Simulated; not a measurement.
P:

```
CELL_PARAMETERS angstrom
2.42469 0.00000 0.00000
0.00000 2.43854 0.00000
-0.02031 0.00000 4.85243
ATOMIC_POSITIONS crystal
P 0.00000 0.00000 0.74943
P 0.00000 0.00000 0.25057
```

This isn't the form of P at room conditions, which is orthorhombic.

```yaml
Program: an electronic-structure code
Task: relaxation of cell and atoms
Functional: RPBE
Dispersion: D3(BJ)
Potentials_or_basis: all-electron LAPW, scalar-relativistic
Basis_error_allowed: 0.001 eV/atom
k_mesh: 11 × 11 × 6
Occupations: gaussian, width 0.05 eV
Spin: no spin polarisation
```

At the start: volume 14.35 Å³/atom.

Q: Where does the relaxation end?

A: Over 7 steps the energy falls by 173.1 meV/atom and the volume is 12.12 Å³/atom (-15.5 %); space group Pm-3m (No. 221, to 0.05 Å).

Step by step:
```
step  energy change (eV)  largest force (eV/Å)  volume (Å³)
   1              0.0000                0.0115        28.69
   2             -0.2999                0.0064        25.69
   3             -0.3390                0.0220        23.69
   4             -0.3462                0.0079        24.24
   5             -0.3462                0.0015        24.25
   6             -0.3462                0.0003        24.25
   7             -0.3462                0.0005        24.25
```

Final structure:
```xyz
2
Lattice="2.2883 0.0000 0.0049 0.0000 2.2883 0.0000 -0.0094 0.0000 4.6302" Properties=species:S:1:pos:R:3 pbc="T T T"
P    -0.0070    0.0000    3.4726
P     2.2860    0.0000    1.1624
```

Caveat: the volume moved by over 15 %.

Time and hardware: the RPBE+D3(BJ) cell relaxation behind this (2 atoms in its input) took 62 s of wall time on one thread of Arm Neoverse V1, with a peak memory of 0.37 GiB. The command was `dft run input.yaml --threads 1 --pin off --max-ram 3072MiB --backend cpu --events-out ev --progress --plain --runs-dir out`. The host was shared, so the time is rough. The program was a development build.
